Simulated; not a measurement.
# Si: do energies and stresses tell the same story?

Method: DFT r2SCAN, scalar-relativistic, plane waves, PAW.

Plane waves to 500 eV, a k mesh through Γ of 10×10×10 on the computed 4-atom cell and Gaussian smearing (0.02 eV); no spin polarisation.

Relaxed cell: I4/mmm, a = 6.655 Å, b = 6.655 Å, c = 3.844 Å, α = 90.00°, β = 90.00°, γ = 90.00°, 4 atoms in the primitive cell. This form isn't the element's structure at ambient conditions.

Energies at zero smearing and pressures from the stress tensor, at volumes with shape and atoms relaxed:
```tsv
V (Å³/atom)	E − E(first) (meV/atom)	P (GPa)
18.724	0.00	14.64
19.362	-49.11	10.12
20.001	-81.47	6.23
20.639	-99.45	2.88
21.277	-105.07	0.02
21.916	-100.11	-2.44
22.554	-86.08	-4.54
23.405	-55.55	-6.87
```

Check P = −dE/dV between neighbouring volumes, and get the bulk modulus from the pressures alone.

With 1 eV/Å³ = 160.2 GPa:
| middle V (Å³/atom) | −ΔE/ΔV (GPa) | mean P (GPa) |
| --- | --- | --- |
| 19.043 | 12.327 | 12.377 |
| 19.682 | 8.123 | 8.172 |
| 20.320 | 4.512 | 4.554 |
| 20.958 | 1.412 | 1.451 |
| 21.597 | -1.246 | -1.212 |
| 22.235 | -3.521 | -3.493 |
| 22.980 | -5.749 | -5.708 |

The two differ by 0.05 GPa at most. The mean of two end pressures misses the average over a step by about ΔV² P″/12, up to 0.06 GPa here; with that taken off 0.01 GPa remains. Around V = 21.277 Å³/atom, the two neighbours give B = −V ΔP/ΔV = 21.277 × 5.33 / 1.277 = 88.8 GPa, against B0 = 88.1 GPa from the Birch–Murnaghan fit of the energies.

Wall-clock times with 4 atoms in the input, where recorded: r2SCAN cell relaxation, 1.8 min; r2SCAN fixed-volume relaxation (4 runs), 2.2 to 2.6 min each; r2SCAN single point, 4.4 min. They ran on one thread of Intel Xeon at 2.5 GHz (Skylake/Cascade Lake). Each time covers all that its run computed. The hosts were shared, so the times are rough. The program was a development build.
